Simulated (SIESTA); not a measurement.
## Cu in SIESTA: the effect of basis

The system is Cu.

```
CELL_PARAMETERS angstrom
0.00000 1.80750 1.80750
1.80750 0.00000 1.80750
1.80750 1.80750 0.00000
ATOMIC_POSITIONS crystal
Cu 0.00000 0.00000 0.00000
```

Alike in all runs:

```yaml
Program: SIESTA 5.4.2
Task: single point
Functional: PBE
Potentials_or_basis: PseudoDojo 0.4 standard (PBE files)
Grid_cutoff: 800 Ry
Energy_shift: 0.003 Ry
k_mesh: 13 × 13 × 13
Occupations: fermi-dirac, width 0.05 eV
Spin: no spin polarisation
```

```csv
basis,pressure (GPa)
SZ,40.1
SZP,-0.8
DZ,?
DZP,1.1
DZDP,1.0
TZP,0.5
TZDP,1.0
```

Q: What does the run with basis DZ give?

A: Pressure -1.7 GPa.

Caveats: short orbitals over semicore shells can move pressures by several GPa; the basis of atomic orbitals isn't converged, which shifts pressures, moduli and gaps; the basis has no polarisation orbitals (some runs); the pressure on the cell as given is tens of GPa (some runs).

Run times: 7 timed runs behind this (PBE single point) needed 8.5 to 71 s of wall time each (median 34 s), on one thread of Intel Xeon Platinum 8259CL (Skylake/Cascade Lake). Launch command of the longest: `siesta < Cu.fdf > Cu.out 2>&1`. The hosts were shared with other jobs, which can slow a run.
